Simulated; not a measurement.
## Property card for Ti$_{2}$C

Computed with DFT PBE, scalar-relativistic, plane waves, PAW.

Plane waves to 420 eV, a k mesh through Γ of 18×18×18 on the computed 3-atom cell and Gaussian smearing (0.10 eV); no spin polarisation.

The structure is relaxed at this level of theory with its symmetry kept, and needn't be the ground state of this composition.

```yaml
crystal:
  lattice:
    - [1.54176, 0.89013, 4.82733]
    - [-1.54176, 0.89013, 4.82733]
    - [0.00000, -1.78027, 4.82733]
  atoms:
    - { symbol: Ti, position: [0.24531, 0.24531, 0.24531] }
    - { symbol: Ti, position: [0.75469, 0.75469, 0.75469] }
    - { symbol: C, position: [0.50000, 0.50000, 0.50000] }
```

Formation energy from the elements' standard states (uncorrected)?

-0.652 eV/atom.

Kohn–Sham band gap?

none (metal).

Density of states at the Fermi level?

1.9 states/eV per cell.

Orbital (Löwdin) character within 0.5 eV of the Fermi level?

Ti 3d 90 %.

Bader charge by site (e)?

Ti (2 in the cell) 1.04, C (1 in the cell) -2.09.

Another cell of Ti2C relaxed alike, in Fd-3m, lies 12 meV/atom lower, so this cell isn't the stable form at this level.

It was relaxed from a Materials Project cell. Löwdin shares on free-atom orbitals overweight diffuse shells.

Wall times, where recorded: PBE single point (3 atoms), 1.9 min; PBE cell relaxation (2 runs, 3 to 12 atoms), 2.8 to 3.3 min each. They ran on one thread of Intel Xeon Platinum 8259CL (Skylake/Cascade Lake). The times give a sense of scale, and aren't a controlled comparison. The hosts were shared with other jobs. The program was a development build.
